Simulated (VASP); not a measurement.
# BaZrO3 (Pm-3m) in VASP: settings compared, part 2 of 2

VASP 6.6.1. Earlier steps stand in the parts before.

## (6) Optical spectrum, PBE

INCAR reads:

```
SYSTEM = BaZrO3
PREC = Accurate
ENCUT = 520
EDIFF = 1E-6
ISMEAR = 0
SIGMA = 0.03
LREAL = .FALSE.
LASPH = .TRUE.
NELM = 80
ALGO = Fast
ISIF = 2
LWAVE = .FALSE.
LCHARG = .FALSE.
GGA = PE
LOPTICS = .TRUE.
NBANDS = 52
NEDOS = 1000
CSHIFT = 0.1
KPAR = 4
```

KPOINTS reads:

```
regular mesh
0
G
  6 6 6
  0 0 0
```

POSCAR reads:

```
BaZrO3                                  
1.0
    4.1893664087      0.0000000000      0.0000000000
    0.0000000000      4.1893664087      0.0000000000
    0.0000000000      0.0000000000      4.1893664087
  Ba              Zr              O             
     1     1     3
Direct
     0.0000000000000000    0.0000000000000000    0.0000000000000000
     0.5000000000000000    0.5000000000000000    0.5000000000000000
     0.0000000000000000    0.5000000000000000    0.5000000000000000
     0.5000000000000000    0.0000000000000000    0.5000000000000000
     0.5000000000000000    0.5000000000000000    0.0000000000000000
```

Potentials or basis: VASP PAW PBE potentials, release 64 (Ba_sv, Zr_sv, O).

On the command line:

```console
cat potpaw_PBE.64/Ba_sv/POTCAR potpaw_PBE.64/Zr_sv/POTCAR potpaw_PBE.64/O/POTCAR > POTCAR
mpirun -np 4 vasp_std > vasp.out
```

OUTCAR:

```text
SYSTEM = BaZrO3
   PREC = Accurate
   ENCUT = 520
   EDIFF = 1E-6
   ISMEAR = 0
   LREAL = .FALSE.
   LASPH = .TRUE.
   NELM = 80
   ISIF = 2
   GGA = PE

 ion  position               nearest neighbor table
   1  0.000  0.000  0.000-   3 2.96   4 2.96   5 2.96   3 2.96   4 2.96   3 2.96   5 2.96   3 2.96
                             4 2.96   5 2.96   4 2.96   5 2.96   2 3.63   2 3.63   2 3.63   2 3.63
   2  0.500  0.500  0.500-   3 2.09   4 2.09   5 2.09   5 2.09   4 2.09   3 2.09   1 3.63   1 3.63
                             1 3.63   1 3.63   1 3.63   1 3.63   1 3.63   1 3.63
   3  0.000  0.500  0.500-   2 2.09   2 2.09   1 2.96   1 2.96   1 2.96   1 2.96
   4  0.500  0.000  0.500-   2 2.09   2 2.09   1 2.96   1 2.96   1 2.96   1 2.96
   5  0.500  0.500  0.000-   2 2.09   2 2.09   1 2.96   1 2.96   1 2.96   1 2.96

  LATTYP: Found a simple cubic cell.
 ALAT       =     4.1893664087

  Lattice vectors:

 A1 = (   4.1893664087,   0.0000000000,   0.0000000000)
 A2 = (   0.0000000000,   4.1893664087,   0.0000000000)
 A3 = (   0.0000000000,   0.0000000000,   4.1893664087)

Analysis of symmetry for initial positions (statically):
=====================================================================
 Subroutine PRICEL returns:
 Original cell was already a primitive cell.

 Routine SETGRP: Setting up the symmetry group for a
 simple cubic supercell.

 Subroutine GETGRP returns: Found 48 space group operations
 (whereof 48 operations were pure point group operations)
 out of a pool of 48 trial point group operations.

The static configuration has the point symmetry O_h .

Analysis of symmetry for dynamics (positions and initial velocities):
=====================================================================
 Subroutine PRICEL returns:
 Original cell was already a primitive cell.

 Routine SETGRP: Setting up the symmetry group for a
 simple cubic supercell.

 Subroutine GETGRP returns: Found 48 space group operations
 (whereof 48 operations were pure point group operations)
 out of a pool of 48 trial point group operations.

The dynamic configuration has the point symmetry O_h .

 Subroutine INISYM returns: Found 48 space group operations
 (whereof 48 operations are pure point group operations),
 and found     1 'primitive' translations

----------------------------------------------------------------------------------------

[... 147 lines left out ...]
 cond. band min:       6.9917334136   @ k =   0.0000   0.0000   0.0000
 fundamental gap:      3.1923973589
 Fermi energy:         3.9426142513

 k-point     1 :       0.0000    0.0000    0.0000
  band No.  band energies     occupation
      1     -43.2111      2.00000
      2     -21.5118      2.00000
      3     -21.3741      2.00000
      4     -21.3741      2.00000
      5     -21.3741      2.00000
      6     -12.5750      2.00000
[... 689 lines left out ...]
     31      15.9423      0.00000
     32      17.4402      0.00000
 [bands above 32 left out]

------------------------ aborting loop because EDIFF is reached ----------------------------------------

  FORCE on cell =-STRESS in cart. coord.  units (eV):
  Direction    XX          YY          ZZ          XY          YZ          ZX
  --------------------------------------------------------------------------------------
  -------------------------------------------------------------------------------------
  Total        2.4517620      2.4517620      2.4517620      0.0000000      0.0000000      0.0000000
  in kB       53.4249161     53.4249161     53.4249161      0.0000000      0.0000000      0.0000000
  external PRESSURE =      53.4249161 kB  Pullay stress =       0.0000000 kB

 VOLUME and BASIS-vectors are now :
 -----------------------------------------------------------------------------
  energy-cutoff  :      520.00
  volume of cell :       73.53
      direct lattice vectors                 reciprocal lattice vectors
     4.189366409  0.000000000  0.000000000     0.238699579  0.000000000  0.000000000
     0.000000000  4.189366409  0.000000000     0.000000000  0.238699579  0.000000000
     0.000000000  0.000000000  4.189366409     0.000000000  0.000000000  0.238699579

 POSITION                                       TOTAL-FORCE (eV/Angst)
 -----------------------------------------------------------------------------------
      0.00000      0.00000      0.00000         0.000000      0.000000      0.000000
      2.09468      2.09468      2.09468         0.000000      0.000000      0.000000
      0.00000      2.09468      2.09468         0.000000      0.000000      0.000000
      2.09468      0.00000      2.09468         0.000000      0.000000      0.000000
      2.09468      2.09468      0.00000         0.000000      0.000000      0.000000
 -----------------------------------------------------------------------------------
    total drift:                                0.000000     -0.000000     -0.000000

  FREE ENERGIE OF THE ION-ELECTRON SYSTEM (eV)
  ---------------------------------------------------
  free  energy   TOTEN  =       -41.6826157086 eV

  energy  without entropy=      -41.6826157086  energy(sigma->0) =      -41.68261571

 electrical conductivity sigma (Mega S m-1) (frequency dependency in vasprun.xml)
  --------------------------------------------------------------------------------------
       0.000       0.000       0.000
       0.000       0.000       0.000
       0.000       0.000       0.000

  frequency dependent IMAGINARY DIELECTRIC FUNCTION (independent particle, no local field effects) density-density
     E(ev)      X         Y         Z        XY        YZ        ZX
  --------------------------------------------------------------------------------------------------------------
     0.00000     0.00000     0.00000     0.00000     0.00000     0.00000     0.00000
     0.92733     0.01466     0.01466     0.01466     0.00000    -0.00000    -0.00000
     1.85466     0.03518     0.03518     0.03518     0.00000     0.00000    -0.00000
     2.78199     0.08159     0.08159     0.08159     0.00000     0.00000    -0.00000
     3.70932     0.57631     0.57631     0.57631    -0.00000     0.00000    -0.00000
     4.63665     2.21917     2.21917     2.21917     0.00000     0.00000    -0.00000
[... 92 lines left out ...]
    90.87830     0.00016     0.00016     0.00016     0.00000    -0.00000     0.00000
    91.80563     0.00016     0.00016     0.00016     0.00000    -0.00000     0.00000

  frequency dependent      REAL DIELECTRIC FUNCTION (independent particle, no local field effects) density-density
     E(ev)        X           Y           Z          XY          YZ          ZX
  --------------------------------------------------------------------------------------------------------------
     0.00000     4.93139     4.93139     4.93139     0.00000     0.00000     0.00000
     0.92733     4.99746     4.99746     4.99746    -0.00000     0.00000     0.00000
     1.85466     5.22010     5.22010     5.22010    -0.00000     0.00000     0.00000
     2.78199     5.71833     5.71833     5.71833    -0.00000     0.00000     0.00000
     3.70932     6.59181     6.59181     6.59181    -0.00000     0.00000     0.00000
     4.63665     8.28687     8.28687     8.28687    -0.00000     0.00000    -0.00000
[... 92 lines left out ...]
    90.87830     0.93098     0.93098     0.93098     0.00000     0.00000     0.00000
    91.80563     0.93245     0.93245     0.93245     0.00000     0.00000     0.00000

  frequency dependent IMAGINARY DIELECTRIC FUNCTION (independent particle, no local field effects) current-current
     E(ev)      X         Y         Z        XY        YZ        ZX
  --------------------------------------------------------------------------------------------------------------
     0.00000     8.47843     8.47843     8.47843    -0.00000    -0.00000    -0.00000
     0.92733     0.87646     0.87646     0.87646    -0.00000    -0.00000    -0.00000
     1.85466     0.49006     0.49006     0.49006    -0.00000    -0.00000    -0.00000
     2.78199     0.42060     0.42060     0.42060     0.00000    -0.00000    -0.00000
     3.70932     0.87676     0.87676     0.87676     0.00000    -0.00000    -0.00000
     4.63665     2.53023     2.53023     2.53023     0.00000    -0.00000     0.00000
[... 92 lines left out ...]
    90.87830     0.00001     0.00001     0.00001    -0.00000     0.00000    -0.00000
    91.80563     0.00001     0.00001     0.00001    -0.00000     0.00000    -0.00000

  frequency dependent      REAL DIELECTRIC FUNCTION (independent particle, no local field effects) current-current
     E(ev)        X           Y           Z          XY          YZ          ZX
  --------------------------------------------------------------------------------------------------------------
     0.00000     4.92751     4.92751     4.92751    -0.00000    -0.00000    -0.00000
     0.92733     4.99273     4.99273     4.99273    -0.00000    -0.00000    -0.00000
     1.85466     5.21461     5.21461     5.21461    -0.00000    -0.00000    -0.00000
     2.78199     5.71048     5.71048     5.71048    -0.00000    -0.00000    -0.00000
     3.70932     6.56208     6.56208     6.56208    -0.00000    -0.00000    -0.00000
     4.63665     8.18998     8.18998     8.18998     0.00000    -0.00000    -0.00000
[... 92 lines left out ...]
    90.87830     0.93099     0.93099     0.93099     0.00000     0.00000     0.00000
    91.80563     0.93246     0.93246     0.93246     0.00000     0.00000     0.00000
```

It took 14 s on 4 MPI ranks of AMD EPYC 9R45 (Zen 5), shared host; peak memory 0.25 GiB.

Results:

```yaml
Free_energy: -41.6826 eV
Pressure: 5.3 GPa
Band_gap_on_the_k_mesh: 3.19 eV, indirect (least direct gap 3.41 eV)
```

Dielectric function (mean over the directions given):
```csv
energy (eV),real part,imaginary part
0.28,4.94,0.00
1.30,5.06,0.02
2.32,5.42,0.05
3.34,6.40,0.28
4.36,7.56,1.07
5.38,5.55,3.97
6.40,2.53,6.97
7.51,4.93,4.42
8.53,1.70,4.09
9.55,0.32,6.40
10.57,-1.45,3.66
11.59,-0.82,1.41
12.61,0.30,0.68
13.72,1.19,1.45
14.74,1.56,1.03
15.76,2.12,1.89
16.78,2.24,2.71
17.80,1.07,3.14
18.82,-0.02,3.21
19.94,-1.14,1.41
```

Caveat: spectra need much finer meshes, so this one isn't converged; independent-particle spectra lack excitons; spin-orbit coupling is left out, which moves the levels of the heavy elements. A k mesh can miss the band edges.

## (7) The runs side by side

| task | level | spin | k mesh | cutoff (eV) | monkhorst-Pack mesh | further INCAR settings | gap on the mesh (eV) | pressure (GPa) |
| --- | --- | --- | --- | --- | --- | --- | --- | --- |
| dielectric tensor | PBEsol | off | 8 × 8 × 8 | 600 | yes | ALGO = Normal; EDIFF = 1e-08 | - | - |
| band structure | PBE | off | 6 × 6 × 6 | 520 | - | ALGO = Fast; EDIFF = 1e-06 | 3.19 | 5.3 |
| band structure | r2SCAN | off | 6 × 6 × 6 | 520 | - | ALGO = Normal; EDIFF = 1e-06 | 3.71 | 3.0 |
| band structure | PBE | SOC, no magnetisation | 6 × 6 × 6 | 520 | - | ALGO = Fast; EDIFF = 1e-06 | - | 5.3 |
| optical spectrum | PBE | off | 6 × 6 × 6 | 520 | - | ALGO = Fast; EDIFF = 1e-06; NBANDS = 52 | 3.19 | 5.3 |

Alike in all rows: potentials or basis VASP PAW PBE potentials, release 64 (Ba_sv, Zr_sv, O); cell as given; smearing gaussian 0.03 eV.

On the cell as given the gap runs from 3.19 eV (PBE) to 3.71 eV (r2SCAN). The pressure there spans 3.0 GPa (r2SCAN) to 5.3 GPa (PBE); a positive pressure means that this level wants a larger cell, a negative one a smaller.

Caveats: spin-orbit coupling is left out, which moves the levels of the heavy elements (some runs); the PAW data sets were made with another functional, which shifts forces and pressure a little (some runs); spectra need much finer meshes, so this one isn't converged (some runs); independent-particle spectra lack excitons (some runs).

Total energies depend on the potentials used, so only differences within one code and one set of settings carry meaning.
